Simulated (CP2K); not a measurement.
Crystal: CaC2.

```xyz
3
Lattice="4.2115 0.0000 0.0000 0.6578 4.1598 0.0000 -2.4347 -2.0799 2.7355" Properties=species:S:1:pos:R:3 pbc="T T T"
Ca    0.0000    0.0000    0.0000
C     1.9580    1.6727    0.0000
C     2.9113    2.4871    0.0000
```

The cell comes from a database or a generator and needn't be the stable form of this composition.

Base run:

```yaml
Program: CP2K 2026.2
Functional: PBE
Dispersion: D4
Potentials_or_basis: POTENTIAL_UZH Ca GTH-PBE-q10, C GTH-PBE-q4; TZVP-MOLOPT-PBE-GTH basis
Density_cutoff: 6123 eV
k_mesh: 10 × 10 × 10
Occupations: fermi-dirac, width 0.05 eV
Spin: no spin polarisation
```

Its results: band gap on the k mesh 1.36 eV, indirect (least direct gap 2.41 eV); pressure 0.0 GPa; largest force 0.667 eV/Å.

Q: The run is repeated on the same cell with these changes: dispersion from D4 to D2. What comes out?

A: Band gap on the k mesh 1.36 eV, indirect (least direct gap 2.41 eV); pressure 0.9 GPa; largest force 0.680 eV/Å.

Caveats: the basis of atomic orbitals isn't converged, which shifts pressures, moduli and gaps.

A k mesh can miss the band edges.

Wall time of the runs with 3 atoms in the input: PBE+D2 single point, 42 s; PBE+D4 single point, 44 s. They ran on one thread of Arm Neoverse V2. Launch command: `OMP_NUM_THREADS=1 cp2k.psmp -i cac2_scf.inp -o cac2_scf.out`. Each time covers all that its run computed. The hosts were shared, so the times are rough.
